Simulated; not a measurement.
## TeH6O6, one structure, two calculations

Cell: a Materials Project structure (computed, not necessarily an observed phase).

```
Te H O
1.0
     5.56750    0.00000    0.00000
    -2.54748    4.96770    0.00000
    -2.70142   -1.63058    4.74543
Te H O
1 6 6
Direct
  0.01167 0.00411 0.00029
  0.97100 0.37424 0.78024
  0.59650 0.18307 0.22102
  0.95146 0.76549 0.57709
  0.01039 0.60963 0.20516
  0.42574 0.79828 0.81478
  0.17344 0.34062 0.42609
  0.00286 0.22139 0.74224
  0.47777 0.25218 0.25448
  0.04982 0.76484 0.77438
  0.00713 0.77953 0.25366
  0.54268 0.75220 0.75284
  0.98809 0.25869 0.22566
```

Atom numbers follow the list; atoms alike are taken as one site, whose name carries the number of the first.

First run. All values are calculated (DFT, PBE, plane waves and PAW, scalar-relativistic, 420 eV cutoff, Γ-centred 6×5×5 k-points, Fermi–Dirac smearing 0.02 eV), not measured.

| site | atom | V_zz (10²¹ V/m²) | η |
| --- | --- | --- | --- |
| Te | 1 | 10.56 | 0.17 |
| H2 | 2 | 3.72 | 0.12 |
| H3 | 3 | 3.69 | 0.12 |
| H4 | 4 | 3.44 | 0.12 |
| H5 | 5 | 3.51 | 0.13 |
| H6 | 6 | 3.49 | 0.13 |
| H7 | 7 | 3.38 | 0.13 |
| O8 | 8 | -14.89 | 0.78 |
| O9 | 9 | -14.94 | 0.78 |
| O10 | 10 | -13.14 | 0.80 |
| O11 | 11 | -15.36 | 0.70 |
| O12 | 12 | -15.33 | 0.70 |
| O13 | 13 | -13.20 | 0.80 |

Second run. The same atoms and settings, except that the functional is r2SCAN and the cutoff is 500 eV.

(1) Given the first result, estimate the second.

Results:

(1) 

| site | atom | V_zz | η | change of V_zz |
| --- | --- | --- | --- | --- |
| Te | 1 | 10.48 | 0.18 | -0.08 |
| H2 | 2 | 3.63 | 0.12 | -0.09 |
| H3 | 3 | 3.60 | 0.12 | -0.09 |
| H4 | 4 | 3.35 | 0.13 | -0.09 |
| H5 | 5 | 3.42 | 0.14 | -0.09 |
| H6 | 6 | 3.41 | 0.13 | -0.08 |
| H7 | 7 | 3.30 | 0.13 | -0.08 |
| O8 | 8 | -15.19 | 0.78 | -0.30 |
| O9 | 9 | -15.25 | 0.77 | -0.31 |
| O10 | 10 | -13.45 | 0.81 | -0.31 |
| O11 | 11 | -15.66 | 0.71 | -0.30 |
| O12 | 12 | -15.64 | 0.70 | -0.31 |
| O13 | 13 | -13.52 | 0.81 | -0.32 |

The largest change of V_zz is on O13, from -13.20 to -13.52. In per cent, |V_zz| changes by -1 on Te, -3 to -2 on H, +2 on O (all sites that start above 0.5).

Without spin–orbit coupling the gradients at and beside Te can be off by some per cent, at some sites by more.
For the first run: The largest force is 0.4 eV/Å, so the atoms aren't at the calculated equilibrium and relaxing them would move these values.
For the second run: At this cell the principal stresses reach 6 GPa in size with r2SCAN, which can matter for small gradients. The largest force is 0.8 eV/Å, so the atoms aren't at the calculated equilibrium and relaxing them would move these values.

Of two timed runs behind this (inputs of 13 atoms), the shorter needed 58 s of wall time and the longer 2 min, on one thread of Arm Neoverse V1. Launch command: `dft run input.yaml --threads 1 --pin off --max-ram 2560MiB --backend cpu --events-out ev --progress --plain --runs-dir out`. The hosts were shared, and the program was a development build.
